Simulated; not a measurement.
Level of theory: DFT PBE, scalar-relativistic, plane waves, PAW. All cells share a 420 eV cutoff and Γ-centred k meshes spaced at most about 0.3 Å⁻¹ (about 0.25 or finer for metals, 2π included). No spin polarisation.

These are static total energies at zero pressure.

**Question.** Order these relaxed structures of AlV2C by energy, lowest first, with the energy over the lowest of them.
1.

```
CELL_PARAMETERS angstrom
2.90469 0.00000 0.00000
-1.45235 2.51554 0.00000
0.00000 0.00000 13.12958
ATOMIC_POSITIONS crystal
Al 0.33333 0.66667 0.25000
Al 0.66667 0.33333 0.75000
V 0.33333 0.66667 0.58538
V 0.66667 0.33333 0.41462
V 0.66667 0.33333 0.08538
V 0.33333 0.66667 0.91462
C 0.00000 0.00000 0.00000
C 0.00000 0.00000 0.50000
```

2.

```
CELL_PARAMETERS angstrom
2.65950 0.00000 0.00000
0.00000 2.65950 0.00000
0.00000 0.00000 7.35854
ATOMIC_POSITIONS crystal
Al 0.00000 0.00000 0.50000
V 0.00000 0.00000 0.84612
V 0.00000 0.00000 0.15388
C 0.50000 0.50000 0.00000
```

**Answer.** 1 (0 meV/atom), 2 (837 meV/atom). Forms: cell 1 MAX phase (211) type, P6_3/mmc; cell 2 P4/mmm. Counting Al or V atoms around C (for each partner element, those within 1.25 times its shortest distance or 1.15 times the sum of covalent radii, where it is the nearest in units of that sum or under 1.3): cell 1 has C 6; cell 2 has C 8. Origin: cell 1, reached from a Materials Project cell; cell 2, invented.

Cells relaxed within their symmetry can be saddle points. Some candidate types were left out of the draw beforehand, so a known form may be missing.
